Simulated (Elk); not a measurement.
S L2,3-edge absorption of DyS

```
CELL_PARAMETERS angstrom
0.00000 2.75166 2.75166
2.75166 0.00000 2.75166
2.75166 2.75166 0.00000
ATOMIC_POSITIONS crystal
Dy 0.00000 0.00000 0.00000
S 0.50000 0.50000 0.50000
```

Atom numbers follow the list: Dy1, S2.

The cell is the one relaxed in the Materials Project (mp-2470), not relaxed further here; entries there can be hypothetical.

Where the f shell is localised, expect the real compound to differ from this run without U.

Runs of this kind can end on a higher state of the open shell or of the magnetic order, so this needn't be the ground state of the method.

These are results of Elk 11.2.3 with local patches, DFT, PBE, all-electron APW+lo, Dirac cores, scalar-relativistic bands with second-variational spin-orbit coupling, not measurements.

The runs use a Γ-centred 10×10×10 k mesh, Fermi–Dirac smearing of 0.272 eV, R·Kmax = 8 on the mean sphere radius, lmax = 10, spin-polarised from start moments Dy1 up, magnetisation along z, ending with a spin moment of 4.38 μB in the cell; Elk's stock basis has no local orbital for empty d or f shells, so empty levels can lie too high; no run of a second program bears this one out, and levels, gaps and moments can depend on Elk's basis and start; Elk's second-variational spin–orbit coupling lacks p1/2 local orbitals, so p splittings of heavy atoms come out low, by 10 to 20 %.

The S 2p shell is put among the bands by a local orbital, and Im ε is summed over dipole transitions between independent particles: no core hole and no many-body shifts, Lorentzian width 0.27 eV, then smoothed by a Gaussian of σ = 0.45 eV. The mean is that of the xx, yy and zz components. Energies count from the threshold (the core level to the lowest empty state), 151 eV on the Kohn–Sham scale; measured edges lie higher. Transitions from the deeper spin–orbit partner start 1.3 eV higher, and overlap the range shown. Heights depend on the basis, and the smearing of the occupations adds weight just under the threshold. Peak positions grow less certain, by 1 to 2 eV, past some 12 eV over an onset, and fine ripples come from the finite k mesh.

Intensity scaled to 100 at the maximum of the mean:

| E − threshold (eV) | mean |
| --- | --- |
| -1.5 | 5 |
| -1.0 | 6 |
| -0.5 | 8 |
| -0.1 | 11 |
| 0.4 | 16 |
| 0.9 | 21 |
| 1.4 | 29 |
| 1.8 | 38 |
| 2.3 | 49 |
| 2.8 | 60 |
| 3.3 | 72 |
| 3.7 | 83 |
| 4.2 | 89 |
| 4.7 | 91 |
| 5.2 | 90 |
| 5.6 | 84 |
| 6.1 | 75 |
| 6.6 | 66 |
| 7.1 | 57 |
| 7.5 | 50 |
| 8.0 | 46 |
| 8.5 | 46 |
| 9.0 | 48 |
| 9.4 | 52 |
| 9.9 | 56 |
| 10.4 | 57 |
| 10.9 | 56 |
| 11.3 | 52 |
| 11.8 | 52 |
| 12.3 | 60 |
| 12.8 | 74 |
| 13.2 | 89 |
| 13.7 | 99 |
| 14.2 | 99 |
| 14.7 | 92 |
| 15.1 | 85 |
| 15.6 | 77 |
| 16.1 | 70 |
| 16.5 | 66 |
| 17.0 | 65 |
| 17.5 | 67 |
| 18.0 | 68 |

Q: List the distinct peaks of the mean spectrum (prominence of 5 units or more within this range), on the full energy grid.

A: 4.8 eV (92), 10.4 eV (57), 13.9 eV (100).

The Elk run behind this (2 atoms in its input) took 25 min of wall time on one thread (processor not recorded). The command was `OMP_NUM_THREADS=1 elk`.
